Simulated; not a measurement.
# A plane-wave run on ZnIn₂Te₄

Input file of the program:

```yaml
crystal:
  lattice:
    - [0.0, 6.175322, 0.0]
    - [6.175322, 0.0, 0.0]
    - [3.087661, 3.087661, -6.173305]
  atoms:
    - { symbol: In, position: [0.5, 0.5, 0.0] }
    - { symbol: In, position: [0.75, 0.25, 0.5] }
    - { symbol: Zn, position: [0.0, 0.0, 0.0] }
    - { symbol: Te, position: [0.375, 0.375, 0.75] }
    - { symbol: Te, position: [0.625, 0.125, 0.25] }
    - { symbol: Te, position: [0.875, 0.875, 0.75] }
    - { symbol: Te, position: [0.125, 0.625, 0.25] }
  symmetry: { tolerance: 0.0003 }
kpoints:
  mp_grid: { grid: [5, 5, 5], shift: [0, 0, 0] }
  band_path:
    path:
      - [0.0, 0.0, 0.0]
      - [0.5, -0.5, 0.0]
      - [0.5, -0.5, 0.25]
      - [0.0, -0.5, 0.0]
      - [0.0, 0.0, 0.0]
      - [0.0, 0.0, 0.5]
      - [0.0, -0.3749183, 0.31254085]
      - [0.0, -0.6250817, -0.31254085]
      - [0.0, 0.0, 0.0]
      - [0.5, -0.5, 0.0]
      - [0.3749183, -0.6250817, -0.1250817]
    npoints: 6
magnetization:
  spin_polarized: false
scf:
  occupations: { method: gaussian, width: 0.0165 }
  lower_state_search: "off"
  max_iter: 200
hamiltonian:
  pseudopotentials: { kind: paw }
  xc: r2scan
basis:
  ecutwfc: 500
  fft_grid_basis: typed
output:
  forces: true
  stress: true
  eigenvalues: true
  bader: true
  populations: true
  elf: true
  write_potential: true
  volumetric_format: npy
  dos:
    e_range: [-12, 8]
    de: 0.05
    projected: { site_lists: { In: [In], Te: [Te], Zn: [Zn] } }
checkpoint:
  read: saved_state
```

The saved state is an earlier solution for the same cell, perhaps on another mesh. 

Output (shortened):

```
Pseudopotentials: kind: paw
Pseudopotential: In, paw, valence charge 13, recommended cutoff 500 eV (meta_gga), In.paw
Pseudopotential: Zn, paw, valence charge 12, recommended cutoff 500 eV (meta_gga), Zn.paw
Pseudopotential: Te, paw, valence charge 16, recommended cutoff 500 eV (meta_gga), Te.paw
Functional definition: r2SCAN
  exchange = r2scan_x(k0 = k0, k1 = k1, a1 = a1)
  correlation = r2scan_c
Crystal: 7 atoms, lattice volume = 235.417 Å³
Basis set: ecut = 500 eV, 5943 PW (Γ), exchange–correlation on 192×192×240 points (64 copies of the dense FFT grid, shifted against one another)
Bands: 62, of which v1, the nominal top of the filled ones, is band 51 counted from 1 (50 counted from 0)
Symmetry: 4 space group operations
Space group: I-4 (ITA 82), of the structure as read, at distance tolerance 1.9e-3 Å
k-points: 21 of 125 (time reversal used)
Initial density: read from a saved state, or passed on in memory by an earlier SCF of this step, an earlier step, the calling program or the single point that the run made first
Functional: x = r2scan, c = r2scan; τ floored in thin density (d = 2e-4 eV/Å³)
SCF iter   1: F=-42531.4210 eV  Δρ=5.77e-4  dr2=8.04e-4  dr2_τ=4.85e-5
SCF iter   2: F=-42531.4213 eV  Δρ=2.92e-4  dr2=2.28e-4  dr2_τ=5.29e-6
SCF iter   3: F=-42531.4213 eV  Δρ=1.77e-4  dr2=6.79e-5  dr2_τ=8.77e-7
SCF iter   4: F=-42531.4214 eV  Δρ=5.03e-5  dr2=8.14e-6  dr2_τ=8.98e-8
SCF iter   5: F=-42531.4214 eV  Δρ=1.69e-5  dr2=6.26e-7  dr2_τ=1.83e-8
SCF iter   6: F=-42531.4214 eV  Δρ=2.66e-6  dr2=2.39e-8  dr2_τ=5.71e-10
Free energy (F): -42531.4214 eV
Harris-Foulkes:  -42531.4214 eV  (|F-HF|=9.18e-9)
Internal energy: -42531.4214 eV  (E = F + TS)
E sigma→0 (E₀):  -42531.4214 eV
Fermi energy:    7.2549 eV
--- Per-component energies (eV) ---
  E_band       = -1335.1384
  E_kinetic    = 1343.5490
  E_local      = -10826.5504  (includes V_loc(G=0)·N_el)
  E_nonlocal   = 114.7093
  E_hartree    = 5655.6699
  E_xc         = -987.6214
  E_vxc        = -715.0505  (∫ρ·V_xc dr)
  E_paw        = -28968.6236  (= ΣΔE_a)
  E_vpaw       = -2608.1792  (= ΣTr[D̂ρ^β])
  E_aug_tail   = -0.0002  (compensation charges beyond the density's cutoff)
  E_vtau       = 45.0449  (kinetic-family band-sum trace: ∫τ·v_τ [+ j·A + Jᵃ·Aᵃ] dr)
  E_ewald      = -8865.4418
  E_core_change = 2.8879  (= ΣΔE_core)
  E_smearing   =  0.0000  (= −TS)
--- Forces (eV/Å), atoms counted from 1 ---
  atom   1  In     0.0000     0.0000     0.0000
  atom   2  In     0.0000     0.0000     0.0000
  atom   3  Zn     0.0000     0.0000     0.0000
  atom   4  Te     0.1398    -1.5088     0.2153
  atom   5  Te    -1.5088    -0.1398    -0.2153
  atom   6  Te    -0.1398     1.5088     0.2153
  atom   7  Te     1.5088     0.1398    -0.2153
--- Stress (GPa, compression-positive) ---
        4.9984       0.0000       0.0000
        0.0000       4.9984       0.0000
        0.0000       0.0000       4.7991
  P = ⅓ Tr σ = 4.9319 GPa (49.319 kbar)
```

Origin: a database entry at a rescaled volume. Caveats: atoms or cell far from equilibrium.

Timing: the run behind this (7 atoms in its input) took 2.1 min of wall time on one thread (processor not recorded). The program was a development build.
